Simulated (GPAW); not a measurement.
Write an ASE script for GPAW 26.7.0 that does the following.

```yaml
Task: single point
Functional: PBE
Potentials_or_basis: GPAW PAW data sets (gpaw-data 1.2.1)
Cutoff: 450 eV
Basis: pw
k_mesh: 6 × 6 × 6
Occupations: fermi-dirac, width 0.05 eV
Spin: no spin polarisation
Maxiter: 120
Convergence: default
```

The structure of AlPt3 lies in AlPt3.xyz:

```xyz
4
Lattice="3.8899317400 0.0000000000 0.0000000000 0.0000000000 3.8899317400 0.0000000000 0.0000000000 0.0000000000 3.8899317400" Properties=species:S:1:pos:R:3 pbc="T T T"
Pt     1.9449658700      0.0000000000      1.9449658700
Pt     1.9449658700      1.9449658700      0.0000000000
Pt     0.0000000000      1.9449658700      1.9449658700
Al     0.0000000000      0.0000000000      0.0000000000
```

The cell comes from a database or a generator and needn't be the stable form of this composition.

One way to write it, as run:

run.py

```python
from ase.dft.bandgap import bandgap
from ase.io import read, write
from ase.units import GPa
from gpaw import GPAW, PW

atoms = read('AlPt3.xyz')

calc = GPAW(mode=PW(450),
            xc='PBE',
            kpts={'size': (6, 6, 6), 'gamma': True},
            occupations={'name': 'fermi-dirac', 'width': 0.05},
            nbands=45,
            maxiter=120,
            txt='gpaw.txt')
atoms.calc = calc
energy = atoms.get_potential_energy()
forces = atoms.get_forces()
stress = atoms.get_stress()
calc.write('gs.gpw')
write('result.traj', atoms)
print(f'Energy: {energy:.6f} eV')
print('Forces (eV/A):')
print(forces.round(4))
print('Stress (GPa):', (stress / GPa).round(3))
print('Fermi level:', round(calc.get_fermi_level(), 4), 'eV')
print(f'Gap: {bandgap(calc)[0]:.4f} eV, direct: {bandgap(calc, direct=True)[0]:.4f} eV')
```

Potentials or basis: GPAW PAW data sets (gpaw-data 1.2.1), pw.

Command:

```console
$ OMP_NUM_THREADS=1 python run.py
```

Results of the run:

| Quantity | Value |
| --- | --- |
| Pressure | 5.1 GPa |
| Band gap on the k mesh | none (metal or under the smearing width) |

Caveat: the cutoff is short for stress and forces, so pressures can be off by a GPa or more.

Wall time 26 s on 1 thread of Arm Neoverse V1, with other jobs on the host, peak memory 0.17 GiB.
